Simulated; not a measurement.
Input and command of a calculation (plane waves; scalar-relativistic PAW potentials unless the input names others):

```yaml
crystal:
  lattice:
    - [4.5146019205, 0.0, 0.0]
    - [-2.2573009603, 3.9097599511, 0.0]
    - [0.0, 0.0, 8.9976499923]
  atoms:
    - { symbol: Ba, position: [0.0, 0.0, 0.0] }
    - { symbol: Ba, position: [0.0, 0.0, 0.5] }
    - { symbol: Ag, position: [0.3333333333, 0.6666666667, 0.75] }
    - { symbol: Ag, position: [0.6666666667, 0.3333333333, 0.25] }
    - { symbol: P, position: [0.3333333333, 0.6666666667, 0.25] }
    - { symbol: P, position: [0.6666666667, 0.3333333333, 0.75] }
basis:
  ecutwfc: 420
kpoints:
  mp_grid: { grid: [9, 9, 4] }
hamiltonian:
  xc: pbe
  pseudopotentials: { kind: nc }
scf:
  occupations: { method: gaussian, width: 0.01 }
  mixing: { preconditioner: none }
output:
  forces: true
  eigenvalues: true
  stress: true
```

```bash
dft run input.yaml --threads 1 --pin off --max-ram 3072MiB --backend cpu --events-out ev --progress --plain --runs-dir out
```

Abridged log:
```
Warning: basis.ecutwfc = 420 eV is below the records' recommended 960 eV, and the density's cutoff is lower with it unless basis.ecutrho_ratio is high enough to keep the records' density cutoff: compare with a run at a higher cutoff
Pseudopotentials: kind: nc
Pseudopotential: Ba, nc, valence charge 10, recommended cutoff 770 eV (normal), Ba.nc.paw
Pseudopotential: Ag, nc, valence charge 19, recommended cutoff 960 eV (normal), Ag.nc.paw
Pseudopotential: P, nc, valence charge 5, recommended cutoff 598.650497 eV (normal), P.nc.paw
Functional definition: PBE
Crystal: 6 atoms, lattice volume = 158.818 Å³
Basis set: ecut = 420 eV, 3073 PW (Γ), exchange–correlation on 64×64×128 points (8 copies of the dense FFT grid, shifted against one another)
Bands: 41, of which v1, the nominal top of the filled ones, is band 34 counted from 1 (33 counted from 0)
Symmetry: 24 space group operations
Space group: P63/mmc (ITA 194), of the structure as read, at distance tolerance 5.4e-5 Å
k-points: 36 of 324
Initial density: superposition of atomic densities (chi_scale 0.1, normalization cell, long waves kept (reshape's long-wave potential 0.00 eV rms))
Initial wavefunctions: pseudopotential atomic-orbital guess
Functional: x = pbe(κ = 0.804, μ = 0.21951497), c = pbe(β = 0.06672455)
SCF iter   1: F=—  HF=-10317.192062 eV  |F-HF|=—  |Δ(HF+E_count)|=         —  Δρ=2.36e-1  dr2=1.24e2  ethr=3.10e-3  ⟨swp⟩=10.1  Hψ=7823  notcnv=0
SCF iter   2: F=—  HF=-10332.174988 eV  |F-HF|=—  |Δ(HF+E_count)|=    1.50e1  Δρ=1.96e-1  dr2=8.16e1  ethr=3.10e-3  ⟨swp⟩=5.2  Hψ=5135  notcnv=0  defer=95
SCF iter   3: F=—  HF=-10303.479422 eV  |F-HF|=—  |Δ(HF+E_count)|=    2.87e1  Δρ=7.42e-2  dr2=1.06e1  ethr=3.10e-3  ⟨swp⟩=4.3  Hψ=4039  notcnv=0  defer=85
SCF iter   4: F=—  HF=-10300.540501 eV  |F-HF|=—  |Δ(HF+E_count)|=    2.94e0  Δρ=3.21e-2  dr2=1.92e0  ethr=3.10e-3  ⟨swp⟩=3.0  Hψ=2653  notcnv=0  defer=61
automatic band count: iteration 4 solves 40 bands in place of 41: the levels show a gap, and the empty bands left out lie too high to hold charge; the band table lists the bands solved (type scf.n_extra_bands for more)
SCF iter   5: F=—  HF=-10300.452437 eV  |F-HF|=—  |Δ(HF+E_count)|=   8.81e-2  Δρ=2.77e-2  dr2=1.83e0  ethr=2.83e-3  ⟨swp⟩=3.2  Hψ=2704  notcnv=0  defer=62
SCF iter   6: F=—  HF=-10300.078186 eV  |F-HF|=—  |Δ(HF+E_count)|=   3.74e-1  Δρ=1.24e-2  dr2=3.92e-1  ethr=2.70e-3  ⟨swp⟩=1.5  Hψ=1794  notcnv=0  defer=64
SCF iter   7: F=—  HF=-10299.988237 eV  |F-HF|=—  |Δ(HF+E_count)|=   8.99e-2  Δρ=4.46e-3  dr2=4.99e-2  ethr=5.76e-4  ⟨swp⟩=2.4  Hψ=2081  notcnv=0  defer=28
automatic band count: iteration 7 solves 39 bands in place of 40: the levels show a gap, and the empty bands left out lie too high to hold charge; the band table lists the bands solved (type scf.n_extra_bands for more)
SCF iter   8: F=—  HF=-10299.976757 eV  |F-HF|=—  |Δ(HF+E_count)|=   1.15e-2  Δρ=1.75e-3  dr2=7.56e-3  ethr=7.34e-5  ⟨swp⟩=2.9  Hψ=2367  notcnv=0  defer=36
SCF iter   9: F=—  HF=-10299.974937 eV  |F-HF|=—  |Δ(HF+E_count)|=   1.82e-3  Δρ=5.90e-4  dr2=8.94e-4  ethr=1.11e-5  ⟨swp⟩=2.7  Hψ=2098  notcnv=0  defer=36
SCF iter  10: F=—  HF=-10299.974692 eV  |F-HF|=—  |Δ(HF+E_count)|=   2.45e-4  Δρ=3.09e-5  dr2=2.31e-6  ethr=1.31e-6  ⟨swp⟩=2.0  Hψ=1940  notcnv=0  defer=36
SCF iter  11: F=—  HF=-10299.974279 eV  |F-HF|=—  |Δ(HF+E_count)|=   4.12e-4  Δρ=1.35e-5  dr2=9.09e-8  ethr=1.47e-10  ⟨swp⟩=13.4  Hψ=9475  notcnv=0
SCF iter  12: F=-10299.974279 eV  HF=-10299.974279 eV  |F-HF|=7.81e-9  |Δ(HF+E_count)|=   2.52e-8  Δρ=3.40e-6  dr2=1.04e-8  ethr=1.34e-10  ⟨swp⟩=2.9  Hψ=5561  notcnv=0
SCF 1 converged in 12 iterations: F = -10299.974279 eV  dr2 = 1.04e-8
SCF converged after 12 iterations
Free energy (F): -10299.974279 eV
Harris-Foulkes:  -10299.974279 eV  (|F-HF|=7.81e-9)
Internal energy: -10299.974279 eV  (E = F + TS)
E sigma→0 (E₀):  -10299.974279 eV
Fermi energy:    10.589574 eV
--- Forces (eV/Å), atoms counted from 1 ---
  atom   1  Ba     0.00000000     0.00000000     0.00000000
  atom   2  Ba     0.00000000     0.00000000     0.00000000
  atom   3  Ag     0.00000000     0.00000000     0.00000000
  atom   4  Ag     0.00000000     0.00000000     0.00000000
  atom   5  P      0.00000000     0.00000000     0.00000000
  atom   6  P      0.00000000     0.00000000     0.00000000
--- Stress (GPa, compression-positive) ---
       -1.476337       0.000000       0.000000
        0.000000      -1.476337       0.000000
        0.000000       0.000000      -0.328465
  P = ⅓ Tr σ = -1.0937 GPa (-10.937 kbar)
```

Apart from outputs and empty bands, the input differs from a reference run on usual settings in scf.mixing.preconditioner: not typed → "none"; hamiltonian.pseudopotentials: not typed → {"kind": "nc"}. The reference, at the same geometry, gave pressure -0.01 GPa, largest force 0.000 eV/Å, gap on the mesh 0.28 eV. This run converged in 12 SCF iterations (reference: 7) with a total energy on another zero, pressure -1.09 GPa, largest force 0.000 eV/Å, gap on the mesh 0.22 eV. 

Of two timed runs behind this (inputs of 6 atoms), the shorter took 18 s of wall time and the longer 40 s, on one thread (processor not recorded). Of these: PBE single point, 40 s. The program was a development build.
